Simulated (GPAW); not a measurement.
Write an ASE script for GPAW 26.7.0 that does the following.

| Property | Result |
| --- | --- |
| Task | single point |
| Functional | PBE |
| Potentials or basis | GPAW PAW data sets (gpaw-data 1.2.1) |
| Cutoff | 600 eV |
| Basis | pw |
| k mesh | 8 × 8 × 7 |
| Occupations | fermi-dirac, width 0.05 eV |
| Spin | no spin polarisation |
| Maxiter | 120 |
| Convergence | default |

The structure of NbB2 lies in NbB2.xyz:

```xyz
3
Lattice="3.0860000000 0.0000000000 0.0000000000 -1.5430000000 2.6725543961 0.0000000000 0.0000000000 0.0000000000 3.3060000000" Properties=species:S:1:pos:R:3 pbc="T T T"
Nb     0.0000000000      0.0000000000      0.0000000000
B      1.5430000002      0.8908514653      1.6530000000
B     -0.0000000002      1.7817029308      1.6530000000
```

One way to write it, as run:

run.py

```python
from ase.dft.bandgap import bandgap
from ase.io import read, write
from ase.units import GPa
from gpaw import GPAW, PW

atoms = read('NbB2.xyz')

calc = GPAW(mode=PW(600),
            xc='PBE',
            kpts={'size': (8, 8, 7), 'gamma': True},
            occupations={'name': 'fermi-dirac', 'width': 0.05},
            nbands=21,
            maxiter=120,
            txt='gpaw.txt')
atoms.calc = calc
energy = atoms.get_potential_energy()
forces = atoms.get_forces()
stress = atoms.get_stress()
calc.write('gs.gpw')
write('result.traj', atoms)
print(f'Energy: {energy:.6f} eV')
print('Forces (eV/A):')
print(forces.round(4))
print('Stress (GPa):', (stress / GPa).round(3))
print('Fermi level:', round(calc.get_fermi_level(), 4), 'eV')
print(f'Gap: {bandgap(calc)[0]:.4f} eV, direct: {bandgap(calc, direct=True)[0]:.4f} eV')
```

Potentials or basis: GPAW PAW data sets (gpaw-data 1.2.1), pw.

Launch:

```console
$ OMP_NUM_THREADS=1 python run.py
```

Results of the run:

* Pressure: 5.2 GPa
* Band gap on the k mesh: none (metal or under the smearing width)

Caveat: the cutoff is short for stress and forces, so pressures can be off by a GPa or more.

It took 7 s on 1 thread of AMD EPYC 9R45 96-Core Processor (Zen 5), on a shared host, peak memory 0.16 GiB.
